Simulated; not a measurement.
# BaBiClO$_{2}$: one atom moved along a line

These are results of DFT PBE, scalar-relativistic, plane waves, PAW, not measurements. The runs took a 420 eV cutoff, a Γ-centred 10×10×10 mesh and Gaussian smearing (0.05 eV). Spin–orbit coupling is left out, which matters for the heavy elements here. No spin polarisation. Energies are free energies at this smearing, counted from the undisturbed cell; pressure is positive in compression.

Reference structure (relaxed at this level; it needn't be the usual structure):

```yaml
crystal:
  lattice:
    - [-2.03977, 2.03977, 6.88934]
    - [2.03977, -2.03977, 6.88934]
    - [2.03977, 2.03977, -6.88934]
  atoms:
    - { symbol: Ba, position: [0.86143, 0.86143, 0.00000] }
    - { symbol: Bi, position: [0.17339, 0.17339, 0.00000] }
    - { symbol: Cl, position: [0.48014, 0.48014, 0.00000] }
    - { symbol: O, position: [0.74252, 0.24252, 0.50000] }
    - { symbol: O, position: [0.24252, 0.74252, 0.50000] }
```

Atom 1 (Ba) is moved by x along the Cartesian unit vector (0.577, 0.577, 0.577); the cell and all other atoms stay fixed.

| x (Å) | ΔE (meV/cell) | force along x on the moved atoms (eV/Å) | pressure (GPa) | gap on the mesh (eV) |
| --- | --- | --- | --- | --- |
| -0.6000 | 1641.6 | 6.87 | 9.7 | 1.75 |
| -0.4000 | 614.7 | 3.59 | 5.0 | 1.98 |
| -0.2000 | ? | 1.41 | 1.9 | ? |
| 0.0000 | 0.0 | 0.00 | 0.0 | 1.69 |
| 0.2000 | ? | -0.96 | -0.9 | ? |
| 0.4000 | 380.0 | -1.84 | -1.0 | 1.15 |
| 0.6000 | 859.5 | -3.04 | -0.1 | 0.89 |

Q: Give the withheld values.

A: ΔE (meV/cell) at x (Å) = -0.2000: 130.6; gap on the mesh (eV) at x (Å) = -0.2000: 1.97; ΔE (meV/cell) at x (Å) = 0.2000: 100.8; gap on the mesh (eV) at x (Å) = 0.2000: 1.41.

Cost: 7 runs of about 11 core-minutes in all, on Arm Neoverse V1 (shared hosts).